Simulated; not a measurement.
# SbAs (R3m): notebook

The runs below take SbAs through relaxation of cell and atoms, with PBEsol.

Program: an electronic-structure code. These are calculated values, not measurements. Logs are shortened: lines on timing, memory, paths and dates and some standing lists are left out, and cuts for length are marked.

## 1. Starting point

It takes space group R3m (No. 160, trigonal). Conventional cell: a = 4.065 Å, b = 4.065 Å, c = 11.150 Å, α = 90.00°, β = 90.00°, γ = 120.00°. Around Sb (site symmetry 3m) lie 3 As at 2.73 Å. Around As (site symmetry 3m) lie 3 Sb at 2.73 Å.

The cell is a database's computed one.

## 2. Relaxation of cell and atoms, PBEsol

The input, input.yaml:

```yaml
crystal:
  lattice:
    - [2.0327141219, 1.1735880455, 3.7165943]
    - [-2.0327141219, 1.1735880455, 3.7165943]
    - [0.0, -2.3471760909, 3.7165943]
  atoms:
    - { symbol: Sb, position: [0.77090159, 0.77090159, 0.77090159] }
    - { symbol: As, position: [0.22910041, 0.22910041, 0.22910041] }
hamiltonian:
  xc: pbesol
  pseudopotentials: { kind: paw }
kpoints:
  mp_grid: { grid: [8, 8, 8] }
scf:
  occupations: { method: fermi_dirac, width: 0.05 }
output:
  forces: true
  stress: true
  eigenvalues: true
  write_density: true
  write_potential: true
  elf: true
  volumetric_format: npy
relax:
  f_tol: 0.01
  max_steps: 40
  cell: { stress_tol: 0.05 }
```

Potentials or basis: built-in PAW.

Launch:

```bash
$ dft run input.yaml --threads 2 --pin off --max-ram 5632MiB --backend cpu --events-out ev --progress --plain --runs-dir out
```

Standard output:

```text
Warning: RAYON_NUM_THREADS=2 ignored (pool sized by the plan → 2); use --threads N
Engine: dft, x86_64-unknown-linux-gnu
Pseudopotentials: kind: paw
Pseudopotential: Sb, paw, valence charge 15, recommended cutoff 420 eV (normal), Sb.paw
Pseudopotential: As, paw, valence charge 15, recommended cutoff 420 eV (normal), As.paw
Functional definition: PBEsol
  exchange = pbesol_x
  correlation = pbesol_c
Crystal: 2 atoms, lattice volume = 53.197 Å³
Basis set: ecut = 420 eV, 1027 PW (Γ), exchange–correlation on 60×60×60 points (8 copies of the dense FFT grid, shifted against one another)
Bands: 19, of which v1, the nominal top of the filled ones, is band 15 counted from 1 (14 counted from 0)
Symmetry: 6 space group operations
Space group: R3m (ITA 160), of the structure as read, at distance tolerance 3.8e-5 Å
k-points: 65 of 512 (time reversal used)
Non-local potential: Sb, projectors of the file, l = 0: 2, l = 1: 2, l = 2: 2, l = 3: 2
Non-local potential: As, projectors of the file, l = 0: 2, l = 1: 2, l = 2: 3, l = 3: 1
PAW form: soft (Blöchl's): semilocal exchange-correlation on the pseudo side does not see the compensation charge
PAW frozen core: Sb, regenerated for the run's functional, and the local potential with it (the file was generated under x = pbe(κ = 0.804, μ = 0.2195149727645171), c = pbe(β = 0.06672455060314922))
PAW frozen core: As, regenerated for the run's functional, and the local potential with it (the file was generated under x = pbe(κ = 0.804, μ = 0.2195149727645171), c = pbe(β = 0.06672455060314922))
PAW one-centre angular grid: Sb, 590 points (default); XC on 64 Gauss nodes
PAW one-centre angular grid: As, 590 points (default); XC on 64 Gauss nodes
Initial density: superposition of atomic densities (neutral atoms: chi_scale 0, normalization atom), corrected by the library's trained network
Initial wavefunctions: pseudopotential atomic-orbital guess
Functional: x = pbesol(κ = 0.804, μ = 0.12345679012345678), c = pbesol(β = 0.046)
SCF iter   1: F=—  HF=-11221.115121 eV  |F-HF|=—  |Δ(HF+E_count)|=         —  Δρ=3.12e-3  dr2=7.94e-3  ethr=1.77e-3  ⟨swp⟩=6.0  Hψ=6218  notcnv=0
preconditioner: auto → Kerker (q_TF=auto, 2.480 Å⁻¹)  [metal: Δε(μ)=0.109 eV  Ē_g=9.211 eV  σ=0.050 eV  W_gap=0.40  n_scr=14 (ndim 8)  ℏωp=16.1 eV  f_vac=0.006  D(μ)=0.21/eV (n_scr^D=0)]
SCF iter   2: F=—  HF=-11221.112152 eV  |F-HF|=—  |Δ(HF+E_count)|=   2.97e-3  Δρ=1.65e-3  dr2=1.86e-3  ethr=2.65e-5  ⟨swp⟩=1.8  Hψ=1921  notcnv=0
SCF iter   3: F=—  HF=-11221.111765 eV  |F-HF|=—  |Δ(HF+E_count)|=   3.87e-4  Δρ=4.41e-4  dr2=1.58e-4  ethr=6.22e-6  ⟨swp⟩=2.5  Hψ=1887  notcnv=0
SCF iter   4: F=—  HF=-11221.111750 eV  |F-HF|=—  |Δ(HF+E_count)|=   1.51e-5  Δρ=1.95e-4  dr2=2.74e-5  ethr=5.28e-7  ⟨swp⟩=2.8  Hψ=2168  notcnv=0
SCF iter   5: F=—  HF=-11221.111752 eV  |F-HF|=—  |Δ(HF+E_count)|=   2.26e-6  Δρ=5.44e-5  dr2=2.77e-6  ethr=9.15e-8  ⟨swp⟩=2.0  Hψ=2181  notcnv=0
SCF iter   6: F=—  HF=-11221.111752 eV  |F-HF|=—  |Δ(HF+E_count)|=   9.67e-8  Δρ=2.65e-5  dr2=3.37e-7  ethr=9.22e-9  ⟨swp⟩=2.0  Hψ=2211  notcnv=0
SCF iter   7: F=-11221.111752 eV  HF=-11221.111752 eV  |F-HF|=2.48e-9  |Δ(HF+E_count)|=   3.83e-7  Δρ=9.45e-6  dr2=5.18e-8  ethr=3.33e-10  ⟨swp⟩=9.6  Hψ=9407  notcnv=0
SCF 1 converged in 7 iterations: F = -11221.111752 eV  dr2 = 5.18e-8
  Residual-converged pass: ⟨swp⟩=1.0  Hψ=1496  notcnv=0  max |occ|·‖R‖ = 7.0e-9 eV (tolerance 1.0e-8 eV)  dr2=5.18e-8  dr2_onsite=9.26e-9  max |Δocc| = 1.2e-11
relax step   1: F+E_penalty+E_count = -11221.11175171 eV  Δ(F+E_penalty+E_count) = +0.000e0 eV  max|allowed force component| = 1.003e-1 eV/Å  Δτ_max = 0.0000 Å  P = -1.722 GPa  Ω = 53.197 Å³  (7 SCF iters, dr2 threshold 1.00e-7 eV, accepted)
Crystal: 2 atoms, lattice volume = 48.660 Å³
Basis set: ecut = 420 eV, 941 PW (Γ), exchange–correlation on 60×60×60 points (8 copies of the dense FFT grid, shifted against one another)
Initial density: handed on by an earlier stage of this run
Initial wavefunctions: those handed on with the density
iter 1 solved again at ethr=1.74e-5 eV; its pass at ethr=3.10e-3 eV (dr2=5.21e-3 eV) is discarded
SCF iter   1: F=—  HF=-11221.126825 eV  |F-HF|=—  |Δ(HF+E_count)|=         —  Δρ=3.93e-3  dr2=5.20e-3  ethr=1.74e-5  ⟨swp⟩=2.0  Hψ=7760  notcnv=0
preconditioner: auto → none  [insulator: Δε(μ)=0.334 eV  Ē_g=9.576 eV  σ=0.050 eV  W_gap=0.58  n_scr=14 (ndim 8)  ℏωp=16.8 eV  f_vac=0.000  D(μ)=0.49/eV (n_scr^D=0)  ε∞_Penn≈4.1]
SCF iter   2: F=—  HF=-11221.125891 eV  |F-HF|=—  |Δ(HF+E_count)|=   9.34e-4  Δρ=1.77e-3  dr2=9.57e-4  ethr=1.73e-5  ⟨swp⟩=3.0  Hψ=2278  notcnv=0
SCF iter   3: F=—  HF=-11221.125841 eV  |F-HF|=—  |Δ(HF+E_count)|=   5.01e-5  Δρ=4.42e-4  dr2=9.28e-5  ethr=3.19e-6  ⟨swp⟩=2.3  Hψ=1720  notcnv=0
SCF iter   4: F=—  HF=-11221.125828 eV  |F-HF|=—  |Δ(HF+E_count)|=   1.35e-5  Δρ=7.85e-5  dr2=2.36e-6  ethr=3.09e-7  ⟨swp⟩=2.0  Hψ=1885  notcnv=0
iter 5 did not close the SCF: its close was put off for the readings that it lacked (scf_convergence_deferred on its scf_iter line)
SCF iter   5: F=-11221.125828 eV  HF=-11221.125828 eV  |F-HF|=2.44e-8  |Δ(HF+E_count)|=   3.82e-7  Δρ=1.72e-5  dr2=8.17e-8  ethr=7.87e-9  ⟨swp⟩=2.9  Hψ=1922  notcnv=0
[... 22 lines left out ...]
iter 4 did not close the SCF: its close was put off for the readings that it lacked (scf_convergence_deferred on its scf_iter line)
SCF iter   4: F=-11221.140543 eV  HF=-11221.140543 eV  |F-HF|=2.31e-8  |Δ(HF+E_count)|=   5.66e-8  Δρ=9.37e-6  dr2=3.59e-8  ethr=1.17e-9  ⟨swp⟩=2.0  Hψ=2207  notcnv=0
iter 5 did not close the SCF: its close was put off for the readings that it lacked (scf_convergence_deferred on its scf_iter line)
SCF iter   5: F=-11221.140543 eV  HF=-11221.140543 eV  |F-HF|=1.42e-9  |Δ(HF+E_count)|=   3.47e-9  Δρ=2.12e-6  dr2=2.06e-9  ethr=1.20e-10  ⟨swp⟩=2.0  Hψ=2211  notcnv=0
SCF iter   6: F=-11221.140543 eV  HF=-11221.140543 eV  |F-HF|=1.27e-11  |Δ(HF+E_count)|=  4.58e-10  Δρ=4.79e-7  dr2=8.55e-11  ethr=6.87e-12  ⟨swp⟩=5.0  Hψ=7498  notcnv=0
SCF 4 converged in 6 iterations: F = -11221.140543 eV  dr2 = 8.55e-11
relax step   4: F+E_penalty+E_count = -11221.14054326 eV  Δ(F+E_penalty+E_count) = -1.848e-3 eV  max|allowed force component| = 3.545e-2 eV/Å  Δτ_max = 0.0017 Å  P = -0.038 GPa  Ω = 50.240 Å³  energy of the carried Pulay correction = +5.843e-4 eV  (6 SCF iters, dr2 threshold 2.00e-7 eV, accepted)
Crystal: 2 atoms, lattice volume = 50.099 Å³
iter 1 solved again at ethr=6.58e-8 eV; its pass at ethr=3.10e-3 eV (dr2=1.97e-5 eV) is discarded
SCF iter   1: F=—  HF=-11221.140753 eV  |F-HF|=—  |Δ(HF+E_count)|=         —  Δρ=2.35e-4  dr2=2.11e-5  ethr=6.58e-8  ⟨swp⟩=3.1  Hψ=7402  notcnv=0
preconditioner: auto → none  [insulator: Δε(μ)=0.157 eV  Ē_g=9.441 eV  σ=0.050 eV  W_gap=0.54  n_scr=14 (ndim 8)  ℏωp=16.6 eV  f_vac=0.000  D(μ)=0.25/eV (n_scr^D=0)  ε∞_Penn≈4.1]
SCF iter   2: F=—  HF=-11221.140748 eV  |F-HF|=—  |Δ(HF+E_count)|=   4.95e-6  Δρ=1.04e-4  dr2=2.97e-6  ethr=6.58e-8  ⟨swp⟩=3.0  Hψ=2093  notcnv=0
SCF iter   3: F=—  HF=-11221.140748 eV  |F-HF|=—  |Δ(HF+E_count)|=   2.31e-7  Δρ=2.95e-5  dr2=3.16e-7  ethr=9.89e-9  ⟨swp⟩=2.3  Hψ=1896  notcnv=0
iter 4 did not close the SCF: its close was put off for the readings that it lacked (scf_convergence_deferred on its scf_iter line)
SCF iter   4: F=-11221.140748 eV  HF=-11221.140748 eV  |F-HF|=2.47e-9  |Δ(HF+E_count)|=   2.17e-8  Δρ=4.87e-6  dr2=9.91e-9  ethr=1.05e-9  ⟨swp⟩=2.0  Hψ=1754  notcnv=0
iter 5 did not close the SCF: its close was put off for the readings that it lacked (scf_convergence_deferred on its scf_iter line)
SCF iter   5: F=-11221.140748 eV  HF=-11221.140748 eV  |F-HF|=6.37e-11  |Δ(HF+E_count)|=   1.12e-9  Δρ=1.00e-6  dr2=2.81e-10  ethr=3.30e-11  ⟨swp⟩=2.0  Hψ=2202  notcnv=0
SCF iter   6: F=-11221.140748 eV  HF=-11221.140748 eV  |F-HF|=1.27e-11  |Δ(HF+E_count)|=  6.91e-11  Δρ=2.72e-7  dr2=2.80e-11  ethr=1.00e-12  ⟨swp⟩=4.6  Hψ=6736  notcnv=0
SCF 5 converged in 6 iterations: F = -11221.140748 eV  dr2 = 2.80e-11
relax step   5: F+E_penalty+E_count = -11221.14074772 eV  Δ(F+E_penalty+E_count) = -2.045e-4 eV  max|allowed force component| = 5.119e-3 eV/Å  Δτ_max = 0.0044 Å  P = +0.020 GPa  Ω = 50.099 Å³  energy of the carried Pulay correction = +6.131e-4 eV  (6 SCF iters, dr2 threshold 7.86e-8 eV, accepted)
Initial wavefunctions: pseudopotential atomic-orbital guess (no wavefunctions were taken with the density)
iter 1 solved again at ethr=2.39e-7 eV; its pass at ethr=3.10e-3 eV (dr2=7.16e-5 eV) is discarded
SCF iter   1: F=—  HF=-11221.140150 eV  |F-HF|=—  |Δ(HF+E_count)|=         —  Δρ=6.01e-5  dr2=2.46e-7  ethr=2.39e-7  ⟨swp⟩=2.9  Hψ=9103  notcnv=0
preconditioner: auto → none  [insulator: Δε(μ)=0.156 eV  Ē_g=9.441 eV  σ=0.050 eV  W_gap=0.54  n_scr=14 (ndim 8)  ℏωp=16.6 eV  f_vac=0.000  D(μ)=0.25/eV (n_scr^D=0)  ε∞_Penn≈4.1]
SCF iter   2: F=—  HF=-11221.140150 eV  |F-HF|=—  |Δ(HF+E_count)|=   3.36e-8  Δρ=3.11e-5  dr2=7.93e-8  ethr=8.19e-10  ⟨swp⟩=2.0  Hψ=2191  notcnv=0
SCF iter   3: F=—  HF=-11221.140150 eV  |F-HF|=—  |Δ(HF+E_count)|=   1.21e-7  Δρ=8.23e-6  dr2=4.73e-9  ethr=2.64e-10  ⟨swp⟩=2.0  Hψ=1556  notcnv=0
SCF iter   4: F=—  HF=-11221.140150 eV  |F-HF|=—  |Δ(HF+E_count)|=   1.09e-8  Δρ=9.07e-7  dr2=1.64e-10  ethr=1.58e-11  ⟨swp⟩=2.0  Hψ=2211  notcnv=0
iter 5 did not close the SCF: its close was put off for the readings that it lacked (scf_convergence_deferred on its scf_iter line)
SCF iter   5: F=-11221.140150 eV  HF=-11221.140150 eV  |F-HF|=1.64e-11  |Δ(HF+E_count)|=  1.11e-10  Δρ=1.56e-7  dr2=1.28e-11  ethr=1.00e-12  ⟨swp⟩=2.8  Hψ=1889  notcnv=0
SCF iter   6: F=-11221.140150 eV  HF=-11221.140150 eV  |F-HF|=1.82e-12  |Δ(HF+E_count)|=  7.28e-12  Δρ=2.65e-8  dr2=2.68e-13  ethr=1.00e-12  ⟨swp⟩=4.7  Hψ=5045  notcnv=0
SCF 6 converged in 6 iterations: F = -11221.140150 eV  dr2 = 2.68e-13
relax step   6: F+E_penalty+E_count = -11221.14015022 eV  Δ(F+E_penalty+E_count) = +5.975e-4 eV  max|allowed force component| = 5.170e-3 eV/Å  Δτ_max = 0.0000 Å  P = +0.019 GPa  Ω = 50.099 Å³  stress off target by 2.55e-2 GPa  SCF on the basis re-selected at this cell (its energy is not comparable with the rows above)  (6 SCF iters)
basis re-selected at this cell: Δ(F+E_penalty+E_count) = +5.975e-4 eV, ΔP = -0.001 GPa vs the last step (what re-selecting the basis moved, of the pressure what is left beyond the Pulay correction that the steps carried, after the strain that the cell walked since its last selection, with what the two solves' SCF thresholds leave and, on support functions, any second-order correction that the steps lacked; it is no measure of the basis error at this ecutwfc). This SCF's stress stands 2.55e-2 GPa from its target on what of the cell is left free (relax.cell.stress_tol is 5.00e-2 GPa) and its largest allowed force component is 5.17e-3 eV/Å (relax.f_tol is 1.00e-2 eV/Å): within both
SCF converged after 6 iterations
Free energy (F): -11221.140150 eV
Harris-Foulkes:  -11221.140150 eV  (|F-HF|=1.82e-12)
Internal energy: -11221.138068 eV  (E = F + TS)
E sigma→0 (E₀):  -11221.139109 eV
Entropy (-TS):   -0.002082 eV (-1.041 meV/atom)
Fermi energy:    10.734170 eV
--- Per-component energies (eV) ---
  E_band       = -393.568507
  E_kinetic    = 310.248186
  E_local      = -3231.054370  (includes V_loc(G=0)·N_el)
  E_nonlocal   = -304.498559
  E_hartree    = 1634.738187
  E_xc         = -216.471692
  E_vxc        = -176.191041  (∫ρ·V_xc dr)
  E_paw        = -6291.801347  (= ΣΔE_a)
  E_vpaw       = -261.549104  (= ΣTr[D̂ρ^β])
  E_aug_tail   = 0.000006  (compensation charges beyond the density's cutoff)
  E_ewald      = -3123.596764
  E_core_change = 1.298286  (= ΣΔE_core)
  E_smearing   = -0.002082  (= −TS)
  E_closure    = 0.000000  (closes the sum)
  Σ components = -11221.140150   (vs F -11221.140150, Δ=0.00e0)
--- Forces (eV/Å), atoms counted from 1 ---
  atom   1  Sb    -0.00000000    -0.00000000    -0.00516979
  atom   2  As     0.00000000     0.00000000     0.00516979
  max |Σ_I F_I| component: 7.87e-9 eV/Å
--- Stress (GPa, compression-positive) ---
        0.025472       0.000000      -0.000000
        0.000000       0.025472      -0.000000
       -0.000000      -0.000000       0.005971
  P = ⅓ Tr σ = 0.0190 GPa (0.190 kbar)
--- Band table (eV; the first three rows and the last of 65) ---
  k-point 0: bands = ["-25.3418", "-25.3418", "-25.3316", "-25.3316", "-25.3260", "-18.7227", "-18.7227", "-18.6972", "-18.6972", "-18.6899", "-3.2704", "5.4564", "8.4946", "8.6883", "8.6883", "13.0295", "13.7664", "13.7664", "16.3312"]
  k-point 1: bands = ["-25.3418", "-25.3416", "-25.3316", "-25.3316", "-25.3259", "-18.7231", "-18.7215", "-18.6977", "-18.6975", "-18.6890", "-3.0834", "4.6836", "8.5148", "8.6431", "8.9960", "12.8782", "13.2658", "13.3110", "15.7305"]
  k-point 2: bands = ["-25.3416", "-25.3412", "-25.3315", "-25.3314", "-25.3256", "-18.7241", "-18.7187", "-18.6988", "-18.6982", "-18.6867", "-2.5322", "3.1244", "8.5151", "8.5632", "9.4649", "12.0906", "12.2696", "12.3583", "16.0883"]
  k-point 64: bands = ["-25.3416", "-25.3416", "-25.3308", "-25.3308", "-25.3257", "-18.7252", "-18.7252", "-18.6936", "-18.6936", "-18.6880", "-1.6044", "1.0016", "9.1286", "9.1286", "9.9738", "10.9080", "10.9080", "11.9077", "18.3373"]
--- Relaxed structure (5 steps of the walk, 5 accepted, 1 SCFs on fresh bases) ---
  F+E_penalty+E_count = -11221.14015022 eV   max|allowed force component| = 5.170e-3 eV/Å   (the final SCF, on the basis selected at the relaxed cell)
  cell:  # Å, volume = 50.0986 Å³
    - [2.0290476620921747, 1.1714712139232506, 3.512779152592411]
    - [-2.0290476620921747, 1.1714712139232506, 3.512779152592411]
    - [-1.869842425065885e-33, -2.342942427799243, 3.5127791526081715]
  atoms:
    - { symbol: Sb, position: [0.7667551734382241, 0.7667551734382241, 0.7667551734382241] }
    - { symbol: As, position: [0.23324682656177598, 0.23324682656177598, 0.23324682656177603] }
```

Run time: 13 s. Hardware: 2 threads of Intel Xeon 6975P-C (Granite Rapids), shared host; peak memory 0.45 GiB.

What came out:

| Quantity | Value |
| --- | --- |
| Free energy | -11221.1402 eV |
| Relaxed volume | 25.05 Å³/atom |
| Relaxed cell | a = 4.222 Å, b = 4.222 Å, c = 4.222 Å, α = 57.44°, β = 57.44°, γ = 57.44° |
| Space group after relaxing (to 0.05 Å) | R3m (No. 160) |
| Energy gained by relaxing | 14.2 meV/atom |
| Ionic steps | 6 |
| Pressure after relaxing | 0.0 GPa |
| Largest force after relaxing | 0.005 eV/Å |
| Band gap on the k mesh | none (metal or under the smearing width) |

Forces on the atoms (eV/Å):
```
Sb   0.000  0.000 -0.005
As   0.000  0.000  0.005
```

Step by step:
```tsv
step	energy change (eV)	largest force (eV/Å)	volume (Å³)
1	0.0000	0.1003	53.20
2	-0.0141	0.0451	48.66
3	-0.0269	0.0140	50.28
4	-0.0288	0.0355	50.24
5	-0.0290	0.0051	50.10
6	-0.0284	0.0052	50.10
```

Final structure:
```
CELL_PARAMETERS angstrom
2.02905 1.17147 3.51278
-2.02905 1.17147 3.51278
0.00000 -2.34294 3.51278
ATOMIC_POSITIONS crystal
Sb 0.76676 0.76676 0.76676
As 0.23325 0.23325 0.23325
```

Levels at points of the mesh, in eV from the Fermi level:
```
              k point  band 13  band 14  band 15  band 16  band 17  band 18
   (0.00, 0.00, 0.00)    -2.24    -2.05    -2.05     2.30     3.03     3.03
  (0.00, 0.00, -0.50)    -2.21    -2.06    -0.57    -0.26     0.39     0.54
 (0.00, -0.50, -0.50)    -6.03    -4.12    -4.07     1.52     5.33     5.92
(-0.50, -0.50, -0.50)    -1.61    -1.61    -0.76     0.17     0.17     1.17
```

Caveat: the plane-wave basis is chosen anew once the cell has moved, so the energies of steps on either side of that aren't comparable; the PAW data sets come from PBE, with cores solved anew for the run's functional, which leaves a small shift of forces and pressure.

## 3. Relaxation of cell and atoms, PBEsol, target pressure 2 GPa, at which the enthalpy is minimised

input.yaml, as its differences from that of step 2:

```diff
@@ -19,6 +19,2 @@
   eigenvalues: true
-  write_density: true
-  write_potential: true
-  elf: true
-  volumetric_format: npy
 relax:
@@ -26,2 +22,2 @@
   max_steps: 40
-  cell: { stress_tol: 0.05 }
+  cell: { stress_tol: 0.05, p_target: 2.0 }
```

Potentials or basis: built-in PAW.

Launch:

```bash
$ dft run input.yaml --threads 2 --pin off --max-ram 5632MiB --backend cpu --events-out ev --progress --plain --runs-dir out
```

It took 14 s on 2 threads of Intel Xeon 6975P-C (Granite Rapids), shared host; peak memory 0.44 GiB.

Results (log left out):

| Item | Value |
| --- | --- |
| Free energy | -11221.1293 eV |
| Relaxed volume | 24.14 Å³/atom |
| Relaxed cell | a = 4.149 Å, b = 4.149 Å, c = 4.149 Å, α = 58.08°, β = 58.08°, γ = 58.08° |
| Space group after relaxing (to 0.05 Å) | R3m (No. 160) |
| Energy change on relaxing (the enthalpy is what falls) | -8.8 meV/atom |
| Ionic steps | 7 |
| Pressure after relaxing | 2.0 GPa |
| Band gap on the k mesh | none (metal or under the smearing width) |

The path:
```csv
step,energy change (eV),largest force (eV/Å),volume (Å³)
1,0.0000,0.1003,53.20
2,0.0147,0.0425,47.15
3,-0.0175,0.0436,48.49
4,-0.0168,0.0951,48.25
5,-0.0190,0.0135,48.32
6,-0.0185,0.0009,48.28
7,-0.0176,0.0010,48.28
```

Final structure:
```
CELL_PARAMETERS angstrom
2.01395 1.16275 3.43618
-2.01395 1.16275 3.43618
0.00000 -2.32550 3.43618
ATOMIC_POSITIONS crystal
Sb 0.76478 0.76478 0.76478
As 0.23522 0.23522 0.23522
```

Levels at points of the mesh, in eV from the Fermi level:
```csv
k point,band 11,band 12,band 13,band 14,band 15,band 16,band 17,band 18,band 19
"(0.00, 0.00, 0.00)",-14.26,-5.06,-2.27,-2.12,-2.12,2.55,3.19,3.19,5.46
"(0.00, 0.00, -0.50)",-11.81,-10.44,-2.14,-1.97,-0.55,-0.30,0.34,0.44,8.45
"(0.00, -0.50, -0.50)",-11.60,-8.49,-6.32,-4.29,-4.25,1.50,5.57,6.02,7.42
"(-0.50, -0.50, -0.50)",-12.38,-10.00,-1.62,-1.62,-0.69,0.01,0.01,1.12,7.90
```

Caveat: the plane-wave basis is chosen anew once the cell has moved, so the energies of steps on either side of that aren't comparable; the PAW data sets come from PBE, with cores solved anew for the run's functional, which leaves a small shift of forces and pressure. Spin-orbit coupling is left out, which matters for the levels of Sb.
